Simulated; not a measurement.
# Two inputs for Sr3V2O8

This input was run with an electronic-structure code:

```yaml
crystal:
  lattice:
    - [2.8107010382, 1.622759001, 6.6999]
    - [-2.8107010382, 1.622759001, 6.6999]
    - [0.0, -3.245518002, 6.6999]
  atoms:
    - { symbol: Sr, position: [0.0, 0.0, 0.0] }
    - { symbol: Sr, position: [0.7981154055, 0.7981154055, 0.7981154055] }
    - { symbol: Sr, position: [0.2018845945, 0.2018845945, 0.2018845945] }
    - { symbol: V, position: [0.5939941018, 0.5939941018, 0.5939941018] }
    - { symbol: V, position: [0.4060058982, 0.4060058982, 0.4060058982] }
    - { symbol: O, position: [0.6785419897, 0.6785419897, 0.6785419897] }
    - { symbol: O, position: [0.3214580103, 0.3214580103, 0.3214580103] }
    - { symbol: O, position: [0.7316924677, 0.2321709102, 0.7316924677] }
    - { symbol: O, position: [0.7316924677, 0.7316924677, 0.2321709102] }
    - { symbol: O, position: [0.2321709102, 0.7316924677, 0.7316924677] }
    - { symbol: O, position: [0.2683075323, 0.7678290898, 0.2683075323] }
    - { symbol: O, position: [0.7678290898, 0.2683075323, 0.2683075323] }
    - { symbol: O, position: [0.2683075323, 0.2683075323, 0.7678290898] }
kpoints:
  mp_grid: { grid: [5, 5, 5] }
scf:
  occupations: { method: fermi_dirac, width: 0.02 }
hamiltonian:
  xc: pbe
  pseudopotentials: { kind: paw }
output:
  forces: true
  stress: true
  populations: true
  efg:
    quadrupole_moments_barn: { Sr: 0.305, V: -0.052, O: -0.02558 }
    contact_densities: true
basis:
  ecutwfc: "700 eV"
  xc_grid: 1
accuracy: low
```

It converged. Of its output the block on the nuclei alone is shown, without the SCF iterations, energies, forces and stress (one atom of each set):

```
--- PAW observables at the nuclei: V_zz in 10²¹ V/m², potentials from the cell's mean, atoms counted from 1 ---
  atom   1  Sr V_zz =   -11.921786   η = 0.0000   by run symmetry: allowed   C_q = -87.9216 MHz
            electrostatic potential = -5509.721757 V   contact ρ = 401060.987619 e/Å³
  atom   2  Sr V_zz =   -10.086727   η = 0.0000   by run symmetry: allowed   C_q = -74.3883 MHz
            electrostatic potential = -5509.746546 V   contact ρ = 401061.808985 e/Å³
  atom   4  V  V_zz =    -0.808671   η = 0.0000   by run symmetry: allowed   C_q = +1.0168 MHz
            electrostatic potential = -2689.402879 V   contact ρ = 66021.967376 e/Å³
  atom   6  O  V_zz =    +0.711126   η = 0.0000   by run symmetry: allowed   C_q = -0.4398 MHz
            electrostatic potential = -623.946651 V   contact ρ = 2158.846219 e/Å³
  atom   8  O  V_zz =    -1.831841   η = 0.1769   by run symmetry: allowed   C_q = +1.1330 MHz
            electrostatic potential = -623.855201 V   contact ρ = 2158.422093 e/Å³
```

Q: Can these gradients be trusted, and how do they compare with a run on standard settings?

A: They agree with the standard run. Against the standard input the change is `basis.ecutwfc`: not typed → 700 eV; `accuracy`: not typed → low; `basis.xc_grid`: not typed → 1. A site carries the number of its first atom; V_zz in 10²¹ V/m².

| site | V_zz standard | η standard | V_zz here | η here |
| --- | --- | --- | --- | --- |
| Sr1 | -11.92 | 0.00 | -11.92 | 0.00 |
| Sr2 | -10.06 | 0.00 | -10.09 | 0.00 |
| V | -0.81 | 0.00 | -0.81 | 0.00 |
| O6 | 0.70 | 0.00 | 0.71 | 0.00 |
| O8 | -1.83 | 0.17 | -1.83 | 0.18 |

The largest change of V_zz is on Sr2, from -10.06 to -10.09. In per cent, |V_zz| changes by 0 on Sr, 0 on V, 0 to +2 on O (all sites that start above 0.5). In the changed run the accuracy preset is low, yet the gradients stay close to the reference.

On the reference run: Without spin–orbit coupling (the program notes it for Sr) the gradients can shift by some per cent, and by up to a factor of two, as the program warns. The database entry as given showed forces above 3 eV/Å or a pressure above 30 GPa, though relaxing it moves no atom far.

Of two timed runs behind this (inputs of 13 atoms), the shorter took 43 s of wall time and the longer 94 s, on one thread of Intel Xeon Platinum 8259CL (Skylake/Cascade Lake). Launch command: `dft run input.yaml --threads 1 --pin off --max-ram 2560MiB --backend cpu --events-out ev --progress --plain --runs-dir out`. The hosts were shared with other jobs. The program was a development build.
